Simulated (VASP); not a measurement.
Results of a VASP single-point calculation on Na2PdC2 (strained database structure)

POSCAR

```
Na Pd C
 1.0000000000000000
     4.5259146430011672    0.0000000000000000    0.0000000000000000
    -2.2629573215005836    3.9195570561989892    0.0000000000000000
     0.0000000000000000    0.0000000000000000    5.2442210497000001
 Na  Pd  C
   2   1   2
Cartesian
 -0.0000000000000003  2.6130380374659934  3.7778733769459256
  2.2629573215005836  1.3065190187329965  1.4663476727540745
 -0.0000000000000000  0.0000000000000000 -0.0000000000000000
  0.0000000000000000 -0.0000000000000000  3.2519103680118584
 -0.0000000000000000 -0.0000000000000000  1.9923106816881417
```

```
gap between bands v and c : 0.84 eV
least direct gap          : 0.90 eV
largest force             : 0.65 eV/Å
```

Band v is the last that the valence electrons fill when counted band by band, and c is the next. Levels in eV from the top of v:

```
point    v−1      v     c   c+1
    Γ  -1.19  -1.19  4.26  6.09
    M  -0.95  -0.25  2.66  4.86
    K  -1.10  -0.14  3.43  3.43
    A   0.00   0.00  3.57  3.65
    L  -0.25  -0.06  0.84  3.16
    H  -0.19  -0.19  1.70  1.70
```

Which of these levels of theory gave these results?
A. PBEsol
B. PBE with spin–orbit coupling
C. PBE0
D. PBE
E. HSE06
F. r²SCAN
G. LDA

D.

The INCAR was:

```
SIGMA = 0.02
NELM = 120
LELF = .TRUE.
EDIFF = 1E-7
LASPH = .TRUE.
NSW = 0
GGA = PE
LWAVE = .FALSE.
ENCUT = 520
LCHARG = .TRUE.
LREAL = .FALSE.
ISIF = 2
PREC = Accurate
ISMEAR = -1
NBANDS = 24
IBRION = -1
```

The PBE single point behind this (5 atoms in its input) needed 73 s (wall time) on one MPI rank of Intel Xeon Platinum 8488C. Launch command: `mpirun -np 1 vasp_std`. The host was shared with other jobs.
